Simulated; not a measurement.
HfS:

```
Hf S
1.0
     3.38520    0.00000    0.00000
    -1.69260    2.93167    0.00000
     0.00000    0.00000    3.42924
Hf S
1 1
Direct
  0.00000 0.00000 0.00000
  0.66667 0.33333 0.50000
```

The cell comes from a database or a generator and needn't be the stable form of this composition.

* Program: an electronic-structure code
* Task: single point
* Functional: PBE
* Potentials or basis: built-in PAW
* Cutoff: 420 eV (not typed: the program's choice for these potentials)
* k mesh: 9 × 9 × 8
* Occupations: fermi-dirac, width 0.05 eV
* Spin: no spin polarisation

On this cell: pressure 2.2 GPa; largest force under 0.003 eV/Å; band gap on the k mesh none (metal or under the smearing width).

The same run follows on a disturbed copy (atoms moved at random, drawn with an rms of 0.05 Å):

```
Hf S
1.0
     3.38520    0.00000    0.00000
    -1.69260    2.93167    0.00000
     0.00000    0.00000    3.42924
Hf S
1 1
Direct
  0.99464 0.00236 0.00600
  0.66483 0.33717 0.51392
```

Question: What does the disturbed cell give?

Answer: The energy (extrapolated to zero smearing) moves by +2.0 meV/atom; pressure 2.3 GPa; largest force 0.273 eV/Å; band gap on the k mesh none (metal or under the smearing width).

Forces on the atoms (eV/Å):
```
Hf   0.093  0.043  0.253
S   -0.093 -0.043 -0.253
```

Stress tensor (GPa, compression positive):
```
 1.97 -0.22  0.05
-0.22  2.18  0.02
 0.05  0.02  2.80
```

Timing: of two timed runs behind this (PBE single point; inputs of 2 atoms), the shorter took 1.6 s of wall time and the longer 11 s, on 2 threads of AMD EPYC 7B13 (Zen 3). Launch command: `dft run input.yaml --threads 2 --pin off --max-ram 5120MiB --backend cpu --events-out ev --progress --plain --runs-dir out`. The hosts were shared, and the program was a development build.
